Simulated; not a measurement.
Runs of the program on EuMn2P2. The structure is trigonal, space group P-3m1 (No. 164). Conventional cell: a = 4.143 Å, b = 4.143 Å, c = 7.034 Å, α = 90.00°, β = 90.00°, γ = 120.00°. Eu (site symmetry -3m) has 6 P at 3.01 Å as nearest neighbours. Mn (site symmetry 3m) is surrounded by 4 P at 2.53 to 2.54 Å. P (site symmetry 3m) has 4 Mn at 2.53 to 2.54 Å as nearest neighbours.

| task | level | U | cell | k mesh | points for each segment of the path | hubbard projectors | double counting | gap on the mesh (eV) | pressure (GPa) | moment (μB) | largest force (eV/Å) |
| --- | --- | --- | --- | --- | --- | --- | --- | --- | --- | --- | --- |
| band structure | PBEsol+U | Eu f U = 6 eV, Mn d U = 6 eV | as given | 8 × 8 × 4 | 14 | ortho-atomic (the default) | fll (the default) | none | 4.3 | 16.91 | 0.69 |
| band structure | PBEsol+U | Eu f U = 2 eV, Mn d U = 2 eV | as given | 8 × 8 × 4 | 14 | ortho-atomic (the default) | fll (the default) | none | -2.2 | 16.21 | 0.41 |
| band structure | PBEsol+U | Eu f U = 1 eV, Mn d U = 1 eV | as given | 8 × 8 × 4 | 14 | ortho-atomic (the default) | fll (the default) | none | -5.0 | 15.71 | 0.33 |
| band structure | PBEsol+U | Eu f U = 3 eV, Mn d U = 3 eV | as given | 8 × 8 × 4 | 14 | ortho-atomic (the default) | fll (the default) | none | (a) | 16.59 | 0.49 |
| band structure | PBEsol+U | Eu f U = 5 eV, Mn d U = 5 eV | as given | 8 × 8 × 4 | 14 | ortho-atomic (the default) | fll (the default) | none | 3.1 | (d) | 0.63 |
| band structure | HSE06 | - | as given | 6 × 6 × 4 | 4 | - | - | none | - | (c) | (b) |
| band structure | PBEsol+U | Eu f U = 4 eV, Mn d U = 4 eV | as given | 8 × 8 × 4 | 14 | ortho-atomic (the default) | fll (the default) | none | 1.8 | 16.75 | 0.56 |
| relaxation of cell and atoms | BLYP | - | relaxed | 8 × 8 × 4 | - | - | - | none | 0.0 | 11.11 | - |

Alike in all rows: potentials or basis built-in PAW; spin collinear, ferromagnetic start; cutoff (eV) 420; smearing fermi-dirac 0.05 eV.

Q: Fill in the values left out.

A: (a) 0.2; (b) 0.50; (c) 16.87; (d) 16.84.

Caveats: spin-orbit coupling is left out, which moves the levels of the heavy elements; only a ferromagnetic start was run, and an antiferromagnetic order may lie lower in energy; the PAW data sets come from PBE, with cores solved anew for the run's functional, which leaves a small shift of forces and pressure; the magnetic or orbital state may not be the lowest (some runs); the potentials were made for another functional, which shifts forces and pressure (some runs); the plane-wave basis is chosen anew once the cell has moved, so the energies of steps on either side of that aren't comparable (some runs); without U or exact exchange the f levels are misplaced, which can close gaps and shift moments and volumes (some runs).

A k mesh can miss the band edges, and the runs leave out spin-orbit coupling on Eu.

A gap of «none» marks a metal or a gap under the smearing width.

Not every run made on this cell is shown here.

Wall times with 5 atoms in the input: PBEsol+U band structure (6 runs), 15 to 19 s each on 2 threads of Intel Xeon 6975P-C (Granite Rapids); BLYP cell relaxation, 64 s on 2 threads of Intel Xeon 6975P-C (Granite Rapids); HSE06 band structure, 5.2 min on one NVIDIA H100 GPU, with 2 threads of AMD EPYC 7R13 (Zen 3). The times give a sense of scale, and aren't a controlled comparison. The hosts were shared with other jobs. The program was a development build.
